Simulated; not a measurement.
NiS:

```
CELL_PARAMETERS angstrom
3.42500 0.00000 0.00000
-1.71250 2.96614 0.00000
0.00000 0.00000 5.34000
ATOMIC_POSITIONS crystal
Ni 0.00000 0.00000 0.50000
Ni 0.00000 0.00000 0.00000
S 0.66667 0.33333 0.75000
S 0.33333 0.66667 0.25000
```

Alike in all runs: program unnamed; functional PBEsol; potentials or basis built-in PAW; cutoff 420 eV (not typed: the program's choice for these potentials); k mesh 8 × 8 × 4; occupations fermi-dirac, width 0.05 eV.

The same cell was started in several ways:

```tsv
start	free energy over the lowest (meV/atom)	net moment (μB)	site or absolute moments (μB)	gap
collinear spin, ferromagnetic start of up to 1.25 μB; fixed moment 2.5	120.1	2.50	Ni +0.89; S +0.26	-
collinear spin, ferromagnetic start of up to 0.25 μB; fixed moment 0.5	5.7	0.50	Ni +0.19; S +0.04	-
collinear spin, ferromagnetic start of up to 1 μB; fixed moment 2	77.1	2.00	Ni +0.72; S +0.21	-
collinear spin, ferromagnetic start of up to 0.5 μB; fixed moment 1	20.1	1.00	Ni +0.37; S +0.09	-
collinear spin, ferromagnetic start of up to 2 μB; fixed moment 4	324.6	4.00	Ni +1.33; S +0.49	-
collinear spin, ferromagnetic start of up to 1.5 μB; fixed moment 3	173.5	3.00	Ni +1.05; S +0.33	-
collinear spin, ferromagnetic start of up to 0.75 μB; fixed moment 1.5	43.5	1.50	Ni +0.55; S +0.15	-
collinear spin, program default start; fixed moment 0	0.0	0.00	-	-
```

All polarised runs hold their moment fixed, so the table maps the energy against it. A still lower state may exist.

Caveats: the total moment is fixed, so each spin has its own Fermi level.

Cost: 8 timed runs behind this (PBEsol single point; inputs of 4 atoms) needed 0.7 to 1.3 s of wall time each (median 0.97 s), on 2 threads of AMD EPYC 9R45 (Zen 5). Launch command: `dft run input.yaml --threads 2 --pin off --max-ram 5632MiB --backend cpu --events-out ev --progress --plain --runs-dir out`. The hosts were shared with other jobs. The program was a development build.
